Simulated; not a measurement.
Runs of the program on CsBr. It takes space group Pm-3m (No. 221, cubic). Conventional cell: a = 4.326 Å, b = 4.326 Å, c = 4.326 Å, α = 90.00°, β = 90.00°, γ = 90.00°. Around Cs (site symmetry m-3m) lie 8 Br at 3.75 Å. Br (site symmetry m-3m) has 8 Cs at 3.75 Å as nearest neighbours. The cell comes from a database or a generator and needn't be the stable form of this composition.

| task | level | potentials or basis | k mesh | cutoff (eV) | share of exact exchange | screening of exact exchange | basis error allowed | mesh quality | gap on the mesh (eV) | pressure (GPa) |
| --- | --- | --- | --- | --- | --- | --- | --- | --- | --- | --- |
| single point | HSE(alpha, omega) | all-electron PAW datasets made for the crystal | 3 × 3 × 3 | 340 | 0.25 | 0.2 1/A | - | coarse | 5.62 | 0.4 |
| band structure | LDA | all-electron LAPW, scalar-relativistic | 6 × 6 × 6 | 100 | - | - | 0.001 eV/atom | not flagged | 4.03 | -2.0 |
| single point | HSE(alpha, omega) | all-electron PAW datasets made for the crystal | 3 × 3 × 3 | 340 | 0.25 | 0.4 1/A | - | coarse | 5.18 | 0.4 |
| single point | HSE(alpha, omega) | all-electron PAW datasets made for the crystal | 3 × 3 × 3 | 340 | 0.25 | 0.6 1/A | - | coarse | 4.90 | 0.4 |
| single point | HSE(alpha, omega) | all-electron PAW datasets made for the crystal | 3 × 3 × 3 | 340 | 0.25 | 0.1 1/A | - | coarse | (a) | (b) |
| band structure | r2SCAN | all-electron LAPW, scalar-relativistic | 6 × 6 × 6 | 100 | - | - | 0.001 eV/atom | not flagged | 5.18 | 0.0 |
| single point | HSE(alpha, omega) | all-electron PAW datasets made for the crystal | 3 × 3 × 3 | 340 | 0.25 | 0.15 1/A | - | coarse | (c) | 0.4 |
| single point | HSE(alpha, omega) | all-electron PAW datasets made for the crystal | 3 × 3 × 3 | 340 | 0.25 | 0.3 1/A | - | coarse | 5.37 | 0.4 |

Alike in all rows: no spin polarisation; cell as given; smearing fermi-dirac 0.05 eV.

Q: Estimate the missing entries.

A: (a) 5.94; (b) 0.3; (c) 5.77.

Caveats: some runs use coarse meshes; spin-orbit coupling is left out, which moves the levels of the heavy elements.

A k mesh can miss the band edges, and the runs leave out spin-orbit coupling on Br, Cs.

The runs don't all hold the same shells in valence.

Wall time of the runs with 2 atoms in the input: LDA band structure, 10 s on one thread of Intel Xeon at 2.7 GHz; r2SCAN band structure, 10 s on one thread of Intel Xeon at 2.7 GHz; HSE(alpha single point (6 runs), 21 to 24 s each on one thread of Intel Xeon 6975P-C (Granite Rapids). Launch command: `dft run input.yaml --threads 1 --pin off --max-ram 3072MiB --backend cpu --events-out ev --progress --plain --runs-dir out`. The times give a sense of scale, and aren't a controlled comparison. The hosts were shared, and the program was a development build.
